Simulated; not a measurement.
## CdTe: from pressures at one cell to lattice constants

```
CELL_PARAMETERS angstrom
0.00000 3.06656 3.06656
3.06656 0.00000 3.06656
3.06656 3.06656 0.00000
ATOMIC_POSITIONS crystal
Cd 0.00000 0.00000 0.00000
Te 0.50000 0.50000 0.50000
```

Structure from Materials Project entry mp-2388 (possibly hypothetical), not relaxed further.

Spin–orbit coupling is left out, though it moves levels of the heavy atoms by tenths of an eV or more.

All-electron LAPW, scalar-relativistic.

Sampling and basis: a Γ-centred 10×10×10 k mesh, Fermi–Dirac smearing of 0.03 eV, basis error target 1 meV/atom, no spin polarisation.

With r²SCAN, a Birch–Murnaghan fit over five volumes gives V0 = 28.13 Å³/atom, B0 = 53.3 GPa and B0′ = 4.82. At the listed cell (28.84 Å³/atom) the functionals give these pressures:

```
functional  P (GPa)
    r²SCAN    -1.25
       LDA    -4.84
    PBEsol    -3.14
       PBE    -0.17
```

Problem. Taking the stiffness at this cell, B = B0 + B0′P = 47.3 GPa, to hold for all functionals, estimate each one's zero-pressure volume for this shape.

Solution. Murnaghan's form from the cell, V0 = V (1 − B0′P/B)^(−1/B0′), gives PBEsol 27.22, PBE 28.73 Å³/atom, against 28.13 for r²SCAN; in length, PBEsol -1.1 %, PBE +0.7 % from r²SCAN. Each functional's own stiffness differs, by 20 to 30 % at times, and the shifts of volume are uncertain by as much. LDA lies too far from zero pressure for this estimate.

Problem. A second PBEsol run at V/V(cell) = 1.04 gives -4.54 GPa. Use both PBEsol points to improve its estimate.

Solution. The mean modulus over that step is −ΔP/Δln V = 36 GPa. A Murnaghan curve with the same B0′ through both points has B0 = 54 GPa and V0 = 26.95 Å³/atom, which replaces the first estimate of 27.22.

Problem. A second PBE run at V/V(cell) = 1.04 gives -1.80 GPa. Use both PBE points to improve its estimate.

Solution. The mean modulus over that step is −ΔP/Δln V = 42 GPa. A Murnaghan curve with the same B0′ through both points has B0 = 46 GPa and V0 = 28.73 Å³/atom, which confirms the first estimate of 28.73.

Cost: 10 timed runs behind this (inputs of 2 atoms) took 10 to 23 s of wall time each (median 14 s), on one thread (processor not recorded). The program was a development build.
